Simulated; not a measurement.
HfSi2 polymorphs, one row open

Level of theory: DFT PBE, scalar-relativistic, plane waves, PAW. All cells share a 420 eV cutoff and Γ-centred k meshes spaced at most about 0.3 Å⁻¹ (about 0.25 or finer for metals, 2π included). No spin polarisation.

Temperature and zero-point effects are left out. Rows are sorted by volume; energies count from the lowest form computed. Coordination counts Si atoms around Hf (those within 1.25 times the shortest such distance or 1.15 times the sum of covalent radii; a plus sign parts nearer from farther groups). The table shows 6 of 8 forms computed.

| row | form | source | atoms | coordination | V (Å³/atom) | gap on mesh (eV) | ΔE (meV/atom) |
| --- | --- | --- | --- | --- | --- | --- | --- |
| 1 | cubic Laves (C15) type, Fd-3m | invented | 6 | Hf 12 | 15.3 | 0 | 422 |
| 2 | Imma | invented | 6 | Hf 10 | 16.3 | 0 | ? |
| 3 | Cmcm | COD | 6 | Hf 10 | 16.4 | 0 | 0 |
| 4 | ThSi2 type, I4_1/amd | invented | 6 | Hf 8+4 | 17.1 | 0 | 383 |
| 5 | R-3m | invented | 6 | Hf 10 | 17.4 | 0 | 313 |
| 6 | R-3m | invented | 3 | Hf 8 | 17.6 | 0 | 125 |

The cell of row 2:

```
CELL_PARAMETERS angstrom
-1.99485 3.00941 4.06439
1.99485 -3.00941 4.06439
1.99485 3.00941 -4.06439
ATOMIC_POSITIONS crystal
Hf 0.33525 0.58525 0.75000
Hf 0.66475 0.41475 0.25000
Si 0.08865 0.14431 0.94434
Si 0.69997 0.14431 0.55566
Si 0.30003 0.85569 0.44434
Si 0.91134 0.85569 0.05566
```

Question: Estimate the missing energy, and say where the row ranks.

Answer: 202 meV/atom, which puts it above row 6 and below row 5. Counting Si atoms around Hf, row 2 and the lowest form (row 3) both have Hf 10. Row 2 and the lowest form (row 3) both hold Si–Si chains.

The lowest form is a structure that the Crystallography Open Database (COD) lists.

Spin–orbit coupling, which can matter for Hf, is left out. Cells relaxed within their symmetry can be saddle points. Some types were kept out of the candidates beforehand, so the set may lack a known form.
